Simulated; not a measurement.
**MgSe (F-43m), an elastic constant from a strain scan**

Method: DFT PBEsol, scalar-relativistic, plane waves, PAW. The runs took a 420 eV cutoff, a Γ-centred 8×8×8 mesh and Gaussian smearing (0.05 eV). No spin polarisation. Energies are free energies at this smearing, counted from the undisturbed cell; pressure is positive in compression.

Reference structure (as given, not relaxed at this level; it stands at 0.0 GPa; this zinc-blende form isn't the usual structure):

```
Mg Se
1.0
     0.00000    2.96893    2.96893
     2.96893    0.00000    2.96893
     2.96893    2.96893    0.00000
Mg Se
1 1
Direct
  0.00000 0.00000 0.00000
  0.25000 0.25000 0.25000
```

The cell is strained by ε times the Voigt pattern (0, 0, 0, 0, 0, 1) (xx, yy, zz, yz, xz, xy; engineering shear) with fractional coordinates fixed. The cell holds 2 atoms in V0 = 52.34 Å³. The stress column is τ = (1/V0) dE/dε, got from the stress tensor σ (compression positive) at each point as −det(1 + εP) σ : P(1 + εP)⁻¹, with P the pattern as a tensor.

| ε | ΔE (meV/atom) | τ (GPa) |
| --- | --- | --- |
| -0.0175 | 1.071 | -0.748 |
| -0.0150 | 0.788 | -0.641 |
| -0.0125 | 0.548 | -0.534 |
| -0.0100 | 0.351 | -0.427 |
| -0.0075 | 0.199 | -0.320 |
| -0.0050 | 0.089 | -0.214 |
| -0.0025 | 0.023 | -0.107 |
| 0.0000 | 0.000 | 0.000 |
| 0.0025 | 0.023 | 0.107 |
| 0.0050 | 0.089 | 0.214 |
| 0.0075 | 0.199 | 0.320 |
| 0.0100 | 0.351 | 0.427 |
| 0.0125 | 0.548 | 0.534 |
| 0.0150 | 0.788 | 0.641 |
| 0.0175 | 1.071 | 0.748 |
| 0.0200 | ? | ? |

Q: Which combination of elastic constants does this scan measure, and how large is it?

A: For small ε, τ = τ0 + Kε with K = pᵀCp, which for this pattern is C44 in the cubic axes. The parabola through τ at ε = -0.0025, 0 and 0.0025 has slope K = 43 GPa at zero. The energies per cell, E = NΔE, of the wider pair ε = ±0.0175 give K = 2[E(ε₊)/ε₊ − E(ε₋)/ε₋]/[(ε₊ − ε₋)V0] = 43 GPa, in agreement. These are clamped-ion values.

Q: Predict the withheld row at ε = 0.0200 from the harmonic law, and compare.

A: ΔE = V0(τ0 ε + Kε²/2)/N = 1.396 meV/atom and τ = 0.85 GPa. The calculation gives 1.398 meV/atom and 0.86 GPa, a miss of 0.01 meV/atom at most, so the harmonic law still holds here.

Forces appear on the atoms along this scan, and letting them relax would lower the energy and soften the response.

Cost: 9 of the runs behind this (PBEsol single point; inputs of 2 atoms) took 1.7 to 4.5 s of wall time each (median 4.2 s), on one thread (processor not recorded). The program was a development build.
